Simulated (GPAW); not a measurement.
# InAs (F-43m) in GPAW: further runs

Aim: see how the results for InAs move with the level of theory and the settings. Levels: rSCAN, BLYP, revTPSS. Tasks: equation of state, band structure.

Program: GPAW 26.7.0. These are calculated values, not measurements. Logs are shortened: lines on timing, memory, paths and dates and some standing lists are left out, and cuts for length are marked. The log counts tension as positive stress, the text compression.

**Experimental background.**

From a printed reference work, data compilation, for a bulk crystal of InAs at 4.2 K: band gap 0.418 eV (direct).

The results are compared with them further down.

### Step 1. The crystal as given

Symmetry: F-43m, No. 216, cubic system. The conventional cell has a = 6.036 Å, b = 6.036 Å, c = 6.036 Å, α = 90.00°, β = 90.00°, γ = 90.00°. In (site symmetry -43m) is surrounded by 4 As at 2.61 Å. As (site symmetry -43m) has 4 In at 2.61 Å as nearest neighbours.

### Step 2. Equation of state, rSCAN

The input, run.py:

```python
from ase.eos import EquationOfState
from ase.io import Trajectory, read
from ase.units import GPa
from gpaw import GPAW, PW

atoms = read('InAs.xyz')

traj = Trajectory('eos.traj', 'w')
volumes, energies = [], []
for x in [0.94, 0.96, 0.98, 1.0, 1.02, 1.04, 1.06]:
    a = atoms.copy()
    a.set_cell(atoms.cell * x**(1 / 3), scale_atoms=True)
    calc = GPAW(mode=PW(600),
                xc='MGGA_X_RSCAN+MGGA_C_RSCAN',
                kpts={'size': (6, 6, 6), 'gamma': True},
                occupations={'name': 'fermi-dirac', 'width': 0.05},
                nbands=18,
                convergence={'density': 1e-05, 'energy': 1e-05},
                maxiter=150,
                txt=f'eos-{x:.2f}.txt')
    a.calc = calc
    energies.append(a.get_potential_energy(force_consistent=True))
    volumes.append(a.get_volume())
    p = -a.get_stress()[:3].mean() / GPa
    calc.write(f'eos-{x:.2f}.gpw')
    traj.write(a)
    print(f'{x:.2f} {volumes[-1]:10.4f} A^3 {energies[-1]:14.6f} eV {p:9.3f} GPa', flush=True)

v0, e0, B = EquationOfState(volumes, energies, eos='birchmurnaghan').fit()
print(f'V0 = {v0:.4f} A^3, E0 = {e0:.6f} eV, B0 = {B / GPa:.2f} GPa')
```

The input, InAs.xyz:

```xyz
2
Lattice="0.0000000000 3.0180000000 3.0180000000 3.0180000000 0.0000000000 3.0180000000 3.0180000000 3.0180000000 0.0000000000" Properties=species:S:1:pos:R:3 pbc="T T T"
In     0.0000000000      0.0000000000      0.0000000000
As     4.5270000000      4.5270000000      4.5270000000
```

Potentials or basis: GPAW PAW data sets (gpaw-data 1.2.1), pw.

Command:

```console
$ OMP_NUM_THREADS=1 python run.py
```

What it wrote:

```text
__  _  _
 | _ |_)|_||  |
 |__||  | ||/\| - 26.7.0

Input parameters:
  mode=PW(ecut=600.0),
  convergence={'density': 1e-05, 'energy': 1e-05},
  kpts=MonkhorstPack(size=(6, 6, 6), gamma=True),
  maxiter=150,
  nbands=18,
  occupations=Occupations(name='fermi-dirac', width=0.05),
  xc=XC(name='MGGA_X_RSCAN+MGGA_C_RSCAN')

Diagonalizing LCAO Hamiltonian
Converting LCAO to pw mode

                     As

       In

Atoms  # Å, Bohr magnetons
|   | symbol |        x |        y |        z |    initial magnetic moments |
|---|--------|----------|----------|----------|-----------------------------|
| 0 |     In | 0.000000 | 0.000000 | 0.000000 | ( 0.0000,  0.0000,  0.0000) |
| 1 |     As | 4.434586 | 4.434586 | 4.434586 | ( 0.0000,  0.0000,  0.0000) |

Unit cell  # Å
| periodic |        x |        y |        z |  lengths |    angles |
|----------|----------|----------|----------|----------|-----------|
|      yes | 0.000000 | 2.956391 | 2.956391 | 4.180968 | 60.000000 |
|      yes | 2.956391 | 0.000000 | 2.956391 | 4.180968 | 60.000000 |
|      yes | 2.956391 | 2.956391 | 0.000000 | 4.180968 | 60.000000 |

Number of symmetries: 24
Symmetry operations  # r_c * U_cc + t_c -> r_c
|    | kind |            matrix            |
|----|------|------------------------------|
|  0 |  E   |  1, 0, 0,  0, 1, 0,  0, 0, 1 |
|  1 |  σ   |  1, 0, 0,  0, 0, 1,  0, 1, 0 |
|  2 |  σ   |  1, 0,-1,  0, 1,-1,  0, 0,-1 |
|  3 |  C3  |  1, 0,-1,  0, 0,-1,  0, 1,-1 |
|  4 |  C3  |  1,-1, 0,  0,-1, 1,  0,-1, 0 |
|  5 |  σ   |  1,-1, 0,  0,-1, 0,  0,-1, 1 |
|  6 |  σ   |  0, 1, 0,  1, 0, 0,  0, 0, 1 |
|  7 |  C3  |  0, 1, 0,  0, 0, 1,  1, 0, 0 |
|  8 |  C2  |  0, 1,-1,  1, 0,-1,  0, 0,-1 |
|  9 |  S4  |  0, 1,-1,  0, 0,-1,  1, 0,-1 |
| 10 |  C3  |  0, 0, 1,  1, 0, 0,  0, 1, 0 |
| 11 |  σ   |  0, 0, 1,  0, 1, 0,  1, 0, 0 |
| 12 |  S4  |  0, 0,-1,  1, 0,-1,  0, 1,-1 |
| 13 |  C3  |  0, 0,-1,  0, 1,-1,  1, 0,-1 |
| 14 |  S4  |  0,-1, 1,  1,-1, 0,  0,-1, 0 |
| 15 |  C2  |  0,-1, 1,  0,-1, 0,  1,-1, 0 |
| 16 |  C3  |  0,-1, 0,  1,-1, 0,  0,-1, 1 |
| 17 |  S4  |  0,-1, 0,  0,-1, 1,  1,-1, 0 |
| 18 |  S4  | -1, 1, 0, -1, 0, 1, -1, 0, 0 |
| 19 |  C3  | -1, 1, 0, -1, 0, 0, -1, 0, 1 |
| 20 |  C3  | -1, 0, 1, -1, 1, 0, -1, 0, 0 |
| 21 |  S4  | -1, 0, 1, -1, 0, 0, -1, 1, 0 |
| 22 |  σ   | -1, 0, 0, -1, 1, 0, -1, 0, 1 |
| 23 |  C2  | -1, 0, 0, -1, 0, 1, -1, 1, 0 |

BZ-sampling:
  Number of BZ points: 216
  Number of IBZ points: 16

  Monkhorst-Pack size: [6, 6, 6]
  Monkhorst-Pack shift: [0.08333333333333333, 0.08333333333333333, 0.08333333333333333]

K-points  # in reciprocal-cell coordinates
|     |                                coordinates |     weight |
|-----|--------------------------------------------|------------|
|   0 | (  0.00000000,   0.00000000,   0.00000000) | 0.00462963 |
|   1 | (  0.16666667,   0.16666667,   0.00000000) | 0.02777778 |
|   2 | (  0.16666667,   0.16666667,   0.16666667) | 0.03703704 |
|   3 | (  0.33333333,   0.16666667,   0.16666667) | 0.05555556 |
|   4 | (  0.33333333,   0.33333333,  -0.33333333) | 0.05555556 |
|   5 | (  0.33333333,   0.33333333,   0.00000000) | 0.02777778 |
|   6 | (  0.33333333,   0.33333333,   0.16666667) | 0.11111111 |
|   7 | (  0.33333333,   0.33333333,   0.33333333) | 0.03703704 |
|   8 | (  0.50000000,   0.33333333,  -0.33333333) | 0.11111111 |
|   9 | (  0.50000000,   0.33333333,  -0.16666667) | 0.05555556 |
| ... |                                            |            |
|  15 | (  0.50000000,   0.50000000,   0.50000000) | 0.01851852 |

Plane wave coefficients: 1759
Cutoff: 600.0 eV

Spin-components: 1 (collinear spins)
Bands:           18
Projectors:      11
Spin-degeneracy: 2
Datatype:        complex128

Parallelization:
  kpt:    1
  domain: 1
  band:   1

Density:
  Valence electrons: 18.0
  Components: 1
  Grid points: [24 24 24]
  Charge: 0.0  # |e|

Potential:
  Grid points: [24 24 24]

species:
  In:
    name:    Indium
    Z:       49.0
    valence: 13
    core:    36
    charge:  0.0  # [|e|]
    compensation charges:
      type: gauss
      rc: 0.36  # [Å]
      lmax: 2
    cutoffs:
      filter: 2.09  # [Å]
      core: 2.48  # [Å]
    projectors
    | kind |    occ | energy [eV] | rcut [Å] |
    |------|--------|-------------|----------|
    |   5s |  2.000 |      -8.203 |    1.185 |
    |   5p |  1.000 |      -2.521 |    1.244 |
    |   4d | 10.000 |     -18.629 |    1.148 |
    |    s |        |      19.008 |    1.185 |
    |    p |        |      24.691 |    1.244 |
    |    d |        |       8.583 |    1.148 |

    Using partial waves for In as LCAO basis

  As:
    name:    Arsenic
    Z:       33.0
    valence: 5
    core:    28
    charge:  0.0  # [|e|]
    compensation charges:
      type: gauss
      rc: 0.33  # [Å]
      lmax: 2
    cutoffs:
      filter: 1.87  # [Å]
      core: 2.96  # [Å]
    projectors
    | kind |    occ | energy [eV] | rcut [Å] |
    |------|--------|-------------|----------|
    |   4s |  2.000 |     -14.487 |    1.058 |
    |   4p |  3.000 |      -5.196 |    1.058 |
    |    s |        |      12.725 |    1.058 |
    |    p |        |      22.016 |    1.058 |
    |    d |        |       0.000 |    1.058 |

    Using partial waves for As as LCAO basis

Reference energy: -221478.393260  # eV

eigensolver:
  PPCG
  Converge bands: occupied
  niter=2

density mixing:
  MSR1-Mixer
  Pratt-step length: 0.05
  Maximum mixing coefficient: 0.75
  Old densities: 10
  SVD Regularization: 0.005
  Good broyden scale: 1.0
  Trust region scale: 1.0
  Backstep threshold: 4.0
  History deletion threshold: 6.0
  Fourier metric: weight=20.0, sigma=0.015

occupation numbers:
  Fermi-Dirac:
    width: 0.0500  # eV

poisson solver:
  ecut: 4800.0  # eV

xc functional:
  name: MGGA_X_RSCAN+MGGA_C_RSCAN with 2 nearest neighbor stencil

convergence criteria:
- Maximum integral of absolute [dens]ity change: 1e-05 electrons / valence electron
- Maximum [total energy] change in last 3 cyles: 1e-05 eV / valence electron
- Maximum integral of absolute [eigenst]ate change: 4e-08 eV^2 / valence electron
maximum number of iterations: 150

SCF iterations
|iter     | |      energy | eigst |  dens |
|---------|-|-------------|-------|-------|
|iter:   1| |  -62.063673 | -0.22 |       |
|iter:   2| |  -58.597066 | -1.08 | -1.19 |
|iter:   3| |  -59.041690 | -1.30 | -1.17 |
|iter:   4| |  -58.483768 | -1.90 | -1.00 |
|iter:   5| |  -58.496276 | -3.24 | -1.82 |
|iter:   6| |  -58.498342 | -3.66 | -2.14 |
|iter:   7| |  -58.498311 | -4.95 | -3.11 |
|iter:   8| |  -58.498318c| -6.26 | -3.52 |
|iter:   9| |  -58.498317c| -7.16 | -3.90 |
|iter:  10| |  -58.498317c| -7.62c| -4.83 |
|iter:  11| |  -58.498317c| -8.63c| -5.49c|

Converged in 11 steps
Energy contributions relative to reference atoms: (reference = -221478.393260)

Energy contributions:
  Kinetic:          42.448996
  Coulomb:         -38.019285
  Zero:              0.053600
  External:          0.000000
  Xc:              -62.981612
  Entropy:          -0.000032
  Spinorbit:         0.000000
  ----------------------------
  Free energy:     -58.498333
  Extrapolated:    -58.498317

dipole moment: (-16.557749, -16.557749, -16.557749)  # |e|*Ang

Fermi level: 5.637
Eigenvalues  # (at kpt = [0.000, 0.000, 0.000])
| band index |      eig [eV] | occ [0-2] |
|------------|---------------|-----------|
|          0 |        -9.652 |     2.000 |
|          1 |        -9.652 |     2.000 |
|          2 |        -9.652 |     2.000 |
|          3 |        -9.473 |     2.000 |
|          4 |        -9.473 |     2.000 |
|          5 |        -7.453 |     2.000 |
[... 10 lines left out ...]
|         16 |        16.564 |     0.000 |
|         17 |        16.564 |     0.000 |

Gap: 0.583 eV
Transition (v -> c):
  (s=0, k=0, n=8, [0.00, 0.00, 0.00]) -> (s=0, k=0, n=9, [0.00, 0.00, 0.00])
No difference between direct/indirect transitions

Stress tensor  # eV/Ang^3
|         x |         y |         z |
|-----------|-----------|-----------|
| -0.042444 |  0.000000 |  0.000000 |
|  0.000000 | -0.042444 | -0.000000 |
|  0.000000 | -0.000000 | -0.042444 |

# Writing to eos-0.94.gpw (mode='')
```

It took 3.4 min on 1 thread of Arm Neoverse V2, shared host; peak memory 0.88 GiB.

What came out:

| Quantity | Value |
| --- | --- |
| Equilibrium volume | 28.45 Å³/atom (rough: see the caveat) |
| Bulk modulus | 56 GPa (rough) |

Energy against volume, from the lowest point:
```csv
volume (Å³/atom),energy (meV/atom)
25.840,50.41
26.389,30.04
26.939,15.41
27.489,5.89
28.039,0.94
28.588,0.00
29.138,2.63
```

Caveat: the PAW data sets were made with another functional, which shifts forces and pressure a little.

### Step 3. Band structure, BLYP, spin-orbit coupling, no magnetisation

The input, run.py:

```python
import numpy as np
from ase.dft.bandgap import bandgap
from ase.io import read, write
from ase.units import GPa
from gpaw import GPAW, PW, setup_paths
from gpaw.spinorbit import soc_eigenstates

setup_paths.insert(0, '.')

atoms = read('POSCAR')

calc = GPAW(mode=PW(600),
            xc='BLYP',
            kpts={'size': (6, 6, 6), 'gamma': True},
            occupations={'name': 'fermi-dirac', 'width': 0.05},
            nbands=18,
            convergence={'density': 1e-05, 'energy': 1e-05},
            eigensolver='davidson',
            maxiter=150,
            txt='gpaw.txt')
atoms.calc = calc
energy = atoms.get_potential_energy()
forces = atoms.get_forces()
stress = atoms.get_stress()
calc.write('gs.gpw')
write('result.traj', atoms)
print(f'Energy: {energy:.6f} eV')
print('Forces (eV/A):')
print(forces.round(4))
print('Stress (GPa):', (stress / GPa).round(3))
print('Fermi level:', round(calc.get_fermi_level(), 4), 'eV')
print(f'Gap: {bandgap(calc)[0]:.4f} eV, direct: {bandgap(calc, direct=True)[0]:.4f} eV')

path = atoms.cell.bandpath('GXWKGLUWLK,UX', npoints=100, eps=1e-4)
bs_calc = calc.fixed_density(kpts=path, symmetry='off', nbands=30,
                             convergence={'bands': 'CBM+6.0', 'eigenstates': 1e-6}, txt='bands.txt')
bs = bs_calc.band_structure()
bs.write('bs.json')
print(f'Gap on the path: {bandgap(bs_calc)[0]:.4f} eV')

soc = soc_eigenstates(bs_calc, theta=90, phi=0)
np.savetxt('soc_bands.dat', soc.eigenvalues(), fmt='%.4f')
mesh = soc_eigenstates('gs.gpw', theta=90, phi=0)
np.savetxt('soc_mesh.dat', mesh.eigenvalues(), fmt='%.4f')
print('Fermi level with spin-orbit coupling:', round(mesh.fermi_level, 4), 'eV')
```

The input, POSCAR:

```
InAs
1.0
    0.0000000000      3.0180000000      3.0180000000
    3.0180000000      0.0000000000      3.0180000000
    3.0180000000      3.0180000000      0.0000000000
In As
1 1
Direct
    0.0000000000      0.0000000000      0.0000000000
    0.7500000000      0.7500000000      0.7500000000
```

Potentials or basis: PAW data sets generated in the run's folder for this functional, pw.

Command:

```console
$ gpaw-setup -f BLYP As In
$ OMP_NUM_THREADS=1 python run.py
```

It took 47 s on 1 thread of Arm Neoverse V2, shared host; peak memory 0.33 GiB.

Results (log left out):

| Property | Result |
| --- | --- |
| Free energy | -6.5424 eV |
| Pressure | 7.3 GPa |
| Band gap along the path | none (metal or under the smearing width) |

Levels at the corners of the path, in eV from the Fermi level:
```csv
point,band 15,band 16,band 17,band 18,band 19,band 20,band 21,band 22
Γ,-0.38,-0.38,0.00,0.00,0.00,0.00,3.42,3.42
X,-2.46,-2.46,-2.46,-2.46,1.54,1.54,2.00,2.00
W,-3.11,-3.06,-3.00,-2.91,3.93,4.11,4.30,4.32
K,-3.38,-3.37,-2.09,-2.08,2.06,2.06,4.15,4.20
Γ,-0.38,-0.38,0.00,0.00,0.00,0.00,3.42,3.42
L,-1.27,-1.27,-0.99,-0.99,0.80,0.80,4.49,4.49
U,-3.38,-3.37,-2.09,-2.08,2.06,2.06,4.15,4.20
W,-3.11,-3.06,-3.00,-2.91,3.93,4.11,4.30,4.32
L,-1.27,-1.27,-0.99,-0.99,0.80,0.80,4.49,4.49
K,-3.38,-3.37,-2.09,-2.08,2.06,2.06,4.15,4.20
U,-3.38,-3.37,-2.09,-2.08,2.06,2.06,4.15,4.20
X,-2.46,-2.46,-2.46,-2.46,1.54,1.54,2.00,2.00
```

Caveat: spin-orbit coupling was added after a scalar SCF, so levels and gaps hold it while energy, forces, pressure and moments don't; this program's spin-orbit splittings come out too wide for heavy elements; this crystal is a semiconductor, whose small gap the functional closes, so the metal is an error of the method.

### Step 4. Equation of state, revTPSS

The input, run.py:

```python
from ase.eos import EquationOfState
from ase.io import Trajectory, read
from ase.units import GPa
from gpaw import GPAW, PW

atoms = read('InAs.cif')

traj = Trajectory('eos.traj', 'w')
volumes, energies = [], []
for x in [0.94, 0.96, 0.98, 1.0, 1.02, 1.04, 1.06]:
    a = atoms.copy()
    a.set_cell(atoms.cell * x**(1 / 3), scale_atoms=True)
    calc = GPAW(mode=PW(600),
                xc='MGGA_X_REVTPSS+MGGA_C_REVTPSS',
                kpts={'size': (6, 6, 6), 'gamma': True},
                occupations={'name': 'fermi-dirac', 'width': 0.05},
                nbands=18,
                convergence={'density': 1e-05, 'energy': 1e-05},
                eigensolver='davidson',
                maxiter=150,
                txt=f'eos-{x:.2f}.txt')
    a.calc = calc
    energies.append(a.get_potential_energy(force_consistent=True))
    volumes.append(a.get_volume())
    p = -a.get_stress()[:3].mean() / GPa
    calc.write(f'eos-{x:.2f}.gpw')
    traj.write(a)
    print(f'{x:.2f} {volumes[-1]:10.4f} A^3 {energies[-1]:14.6f} eV {p:9.3f} GPa', flush=True)

v0, e0, B = EquationOfState(volumes, energies, eos='birchmurnaghan').fit()
print(f'V0 = {v0:.4f} A^3, E0 = {e0:.6f} eV, B0 = {B / GPa:.2f} GPa')
```

The input, InAs.cif:

```cif
data_InAs
_cell_length_a 4.26809653
_cell_length_b 4.26809653
_cell_length_c 4.26809653
_cell_angle_alpha 60.00000000
_cell_angle_beta 60.00000000
_cell_angle_gamma 60.00000000
_space_group_name_H-M_alt 'P1'
_space_group_name_Hall 'P 1'
_space_group_IT_number 1
loop_
_space_group_symop_operation_xyz
'x,y,z'
loop_
_atom_site_label
_atom_site_type_symbol
_atom_site_symmetry_multiplicity
_atom_site_Wyckoff_symbol
_atom_site_fract_x
_atom_site_fract_y
_atom_site_fract_z
_atom_site_occupancy
In1 In 1 a 0.0000000000 0.0000000000 0.0000000000 1
As1 As 1 a 0.7500000000 0.7500000000 0.7500000000 1
```

Potentials or basis: GPAW PAW data sets (gpaw-data 1.2.1), pw.

Command:

```console
$ OMP_NUM_THREADS=1 python run.py
```

Run time: 4.1 min. Hardware: 1 thread of Arm Neoverse V2, shared host; peak memory 0.89 GiB.

Results (log left out):

* Equilibrium volume: 28.48 Å³/atom (rough: see the caveat)
* Bulk modulus: 54 GPa (rough)

Energy against volume, from the lowest point:
| volume (Å³/atom) | energy (meV/atom) |
| --- | --- |
| 25.840 | 49.55 |
| 26.389 | 29.79 |
| 26.939 | 15.52 |
| 27.489 | 6.22 |
| 28.039 | 1.13 |
| 28.588 | 0.00 |
| 29.138 | 2.43 |

Caveat: the PAW data sets were made with another functional, which shifts forces and pressure a little.

### Step 5. Comparison with measurements

Step 3. Measured gap of InAs: 0.418 eV (direct; 4.2 K; a printed reference work, data compilation). This calculation gives 0.00 eV (-0.42 eV). The value is that of BLYP, without temperature or zero-point motion. Semilocal functionals fall short of measured gaps as a rule.
